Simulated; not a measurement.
**YSi2: single point with PBE**

YSi2:

```
Y Si
1.0
     2.80695   -2.80575    0.00000
     2.80695    2.80575    0.00000
    -2.70330    0.00000    7.31417
Y Si
2 4
Direct
  0.36748 0.63045 0.25029
  0.62517 0.38206 0.75531
  0.79340 0.03680 0.08053
  0.21828 0.96239 0.92005
  0.96357 0.20501 0.41213
  0.04963 0.78412 0.57596
```

The cell comes from a database or a generator and needn't be the stable form of this composition.

The cell isn't the ideal one: atoms moved at random, drawn with an rms of 0.05 Å.

| Property | Result |
| --- | --- |
| Program | unnamed code |
| Task | single point |
| Functional | PBE |
| Potentials or basis | built-in PAW |
| Cutoff | 420 eV (not typed: the program's choice for these potentials) |
| k mesh | 7 × 7 × 4 |
| Occupations | fermi-dirac, width 0.05 eV |
| Spin | no spin polarisation |

```json
{
 "Pressure": "0.9 GPa",
 "Largest force": "0.761 eV/Å",
 "Band gap on the k mesh": "none (metal or under the smearing width)"
}
```

Forces in eV/Å, atoms in the order of the input:
```
Y    0.149 -0.426 -0.082
Y    0.124 -0.247 -0.201
Si   0.064  0.080  0.492
Si  -0.082  0.177 -0.699
Si  -0.097  0.209 -0.226
Si  -0.158  0.207  0.715
```

Stress tensor (GPa, compression positive):
```
 0.99 -0.21 -0.21
-0.21  1.24  0.03
-0.21  0.03  0.58
```

Levels at points of the mesh, in eV from the Fermi level:
| k point | band 16 | band 17 | band 18 | band 19 | band 20 | band 21 | band 22 | band 23 |
| --- | --- | --- | --- | --- | --- | --- | --- | --- |
| (0.00, 0.00, 0.00) | -2.33 | -2.30 | -1.12 | -0.98 | -0.52 | 0.99 | 1.67 | 1.83 |
| (0.00, 0.00, -0.50) | -2.37 | -2.07 | -2.00 | 1.20 | 1.24 | 1.37 | 1.40 | 1.93 |

Wall time 9.5 s on 2 threads of Intel(R) Xeon(R) CPU @ 2.80GHz (Skylake/Cascade Lake) (shared host), peak memory 0.55 GiB.
